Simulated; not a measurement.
TaC:

```
Ta C
1.0
     0.00000    2.22300    2.22300
     2.22300    0.00000    2.22300
     2.22300    2.22300    0.00000
Ta C
1 1
Direct
  0.00000 0.00000 0.00000
  0.50000 0.50000 0.50000
```

Program: an electronic-structure code. Alike in all runs: potentials or basis built-in PAW; no spin polarisation; cell as given; k mesh 10 × 10 × 10. Hardware: 2 threads of Arm Neoverse V1, with other jobs on the host.

Task: Order these runs on this cell by their wall time, lowest first.
A. task band structure; level r2SCAN; cutoff (eV) 500; smearing fermi-dirac 0.05 eV; points for each segment of the path 14
B. task single point; level PBE; cutoff (eV) 420; smearing gaussian 0.012 eV
C. task band structure; level BLYP; cutoff (eV) 420; smearing fermi-dirac 0.05 eV; points for each segment of the path 14

Result: B (0.69 s), C (1.5 s), A (3.2 s).
